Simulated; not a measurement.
Input and command of a calculation (plane waves; scalar-relativistic PAW potentials unless the input names others):

```yaml
crystal:
  lattice:
    - [5.6191691754, 0.0, 0.0]
    - [0.0, 5.6191691754, 0.0]
    - [0.0, 0.0, 5.6191691754]
  atoms:
    - { symbol: Ni, position: [0.0, 0.0, 0.0], spin: 0.36 }
    - { symbol: Ni, position: [0.5, 0.0, 0.5], spin: 0.36 }
    - { symbol: Ni, position: [0.5, 0.5, 0.0], spin: 0.36 }
    - { symbol: Ni, position: [0.0, 0.5, 0.5], spin: 0.36 }
    - { symbol: S, position: [0.3922457404, 0.3922457404, 0.3922457404] }
    - { symbol: S, position: [0.1077542596, 0.6077542596, 0.8922457404] }
    - { symbol: S, position: [0.8922457404, 0.1077542596, 0.6077542596] }
    - { symbol: S, position: [0.6077542596, 0.8922457404, 0.1077542596] }
    - { symbol: S, position: [0.6077542596, 0.6077542596, 0.6077542596] }
    - { symbol: S, position: [0.8922457404, 0.3922457404, 0.1077542596] }
    - { symbol: S, position: [0.1077542596, 0.8922457404, 0.3922457404] }
    - { symbol: S, position: [0.3922457404, 0.1077542596, 0.8922457404] }
basis:
  ecutwfc: 420
kpoints:
  mp_grid: { grid: [8, 8, 8] }
hamiltonian:
  xc: pbe
  hubbard: { sites: [{ species: S, l: f, u_eff: 30.0 }] }
scf:
  occupations: { method: gaussian, width: 0.1 }
  max_iter: 100
output:
  forces: true
  eigenvalues: true
  stress: true
magnetization:
  spin_polarized: true
```

```bash
dft run input.yaml --threads 1 --pin off --max-ram 2560MiB --backend cpu --events-out ev --progress --plain --runs-dir out
```

Problem. Will this input run?

Solution. The program refuses it, because of a U on a shell that isn't there (hamiltonian.hubbard: not typed → {"sites": [{"species": "S", "l": "f", "u_eff": 30.0}]}). Without that key it is accepted.

Abridged log:
```
Error: inconsistent input (hamiltonian.hubbard.sites[].l, hamiltonian.hubbard.sites[].shell): the file of S doesn't list 4f, and it can't be added: PBE doesn't bind the shell 4f of the free atom, whose level lies at +1.13 eV. Type an atom or ion with it (hamiltonian.pseudopotentials.projection_atoms), take another file or name another shell
```